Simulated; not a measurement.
**Two inputs for AlP with boron replacing Al**

Cell: a supercell of AlP (zinc blende type, F-43m) built from an entry of the Crystallography Open Database (COD) (the entry's cell lengths or inner coordinates differ somewhat from later room-temperature determinations), with all atoms left at the host's positions.

```
B Al P
1.0
     0.00000    8.17650    8.17650
     8.17650    0.00000    8.17650
     8.17650    8.17650    0.00000
B Al P
1 26 27
Direct
  0.00000 0.00000 0.00000
  0.00000 0.00000 0.33333
  0.00000 0.00000 0.66667
  0.00000 0.33333 0.00000
  0.00000 0.33333 0.33333
  0.00000 0.33333 0.66667
  0.00000 0.66667 0.00000
  0.00000 0.66667 0.33333
  0.00000 0.66667 0.66667
  0.33333 0.00000 0.00000
  0.33333 0.00000 0.33333
  0.33333 0.00000 0.66667
  0.33333 0.33333 0.00000
  0.33333 0.33333 0.33333
  0.33333 0.33333 0.66667
  0.33333 0.66667 0.00000
  0.33333 0.66667 0.33333
  0.33333 0.66667 0.66667
  0.66667 0.00000 0.00000
  0.66667 0.00000 0.33333
  0.66667 0.00000 0.66667
  0.66667 0.33333 0.00000
  0.66667 0.33333 0.33333
  0.66667 0.33333 0.66667
  0.66667 0.66667 0.00000
  0.66667 0.66667 0.33333
  0.66667 0.66667 0.66667
  0.08333 0.08333 0.08333
  0.08333 0.08333 0.41667
  0.08333 0.08333 0.75000
  0.08333 0.41667 0.08333
  0.08333 0.41667 0.41667
  0.08333 0.41667 0.75000
  0.08333 0.75000 0.08333
  0.08333 0.75000 0.41667
  0.08333 0.75000 0.75000
  0.41667 0.08333 0.08333
  0.41667 0.08333 0.41667
  0.41667 0.08333 0.75000
  0.41667 0.41667 0.08333
  0.41667 0.41667 0.41667
  0.41667 0.41667 0.75000
  0.41667 0.75000 0.08333
  0.41667 0.75000 0.41667
  0.41667 0.75000 0.75000
  0.75000 0.08333 0.08333
  0.75000 0.08333 0.41667
  0.75000 0.08333 0.75000
  0.75000 0.41667 0.08333
  0.75000 0.41667 0.41667
  0.75000 0.41667 0.75000
  0.75000 0.75000 0.08333
  0.75000 0.75000 0.41667
  0.75000 0.75000 0.75000
```

Atoms are numbered from 1 in the order listed; like atoms form one site, named after its first atom.

Reference run. The numbers come from a DFT calculation (PBE, plane waves and PAW, scalar-relativistic, 420 eV cutoff, Γ-centred 2×2×2 k-points, Fermi–Dirac smearing 0.01 eV).

Task: The input is changed as follows: `scf.eigensolver.kind`: not typed → davidson; `basis.precision`: not typed → f64; `kpoints.mp_grid.shift`: not typed → [0.5, 0.5, 0.5]. What happens to V_zz (10²¹ V/m²) and η?

Result: 

```tsv
site	atom	V_zz reference	η reference	V_zz changed	η changed
B	1	0.00	–	0.027	0.00
Al6	6	-0.10	0.76	-0.11	0.55
P28	28	6.26	0.00	6.39	0.00
P30	30	6.26	0.00	6.20	0.03
P29	29	0.24	0.03	0.37	0.15
P32	32	0.24	0.03	-0.19	0.74
P33	33	-0.041	0.12	0.15	0.32
P36	36	-0.041	0.12	0.11	0.17
P45	45	-0.041	0.12	0.16	0.39
P41	41	0.054	0.00	0.20	0.00
P42	42	0.054	0.00	0.13	0.54
P54	54	0.00	–	0.14	0.00
```

The largest change of V_zz along a kept axis is on P36, from -0.041 to 0.11. In per cent, |V_zz| changes by -1 to +2 on P (all sites that start above 0.5). Where |V_zz| stays above 0.1 and the axes keep their order, η moves most on Al6, from 0.76 to 0.55. V_zz changes sign on P36 (axis turned by 31°). On P32, P42, P45, P33, Al2, Al3, Al5, Al15 and 2 more sites (not all in the table) the largest principal value lies along another axis in the second run, so the two V_zz can't be compared directly. The table leaves out 8 of the 20 sites, with |V_zz| up to 0.13; their tensors move by 0.05 at most along any direction. The statements above cover all sites. Symmetry makes η zero on P30, P42; the changed mesh lacks the crystal's symmetry, and the η that it gives there is an artefact. SCF iterations: 7 and 7. New warnings: symmetry narrowed by mesh.

On the reference run: The defect repeats with the cell of 54 atoms, so it feels its images: sites between two images don't show the values beside a lone defect, and zeros or small values of η there can come from the images' arrangement. The neighbours have not yet relaxed around the defect (largest force 2.1 eV/Å), so a real crystal will differ.

Of two timed runs behind this (inputs of 54 atoms), the shorter took 66 s of wall time and the longer 2.3 min, on one thread of Arm Neoverse V2. Launch command: `dft run input.yaml --threads 1 --pin off --max-ram 3072MiB --backend cpu --events-out ev --progress --plain --runs-dir out`. The machines were shared, and the program was a development build.
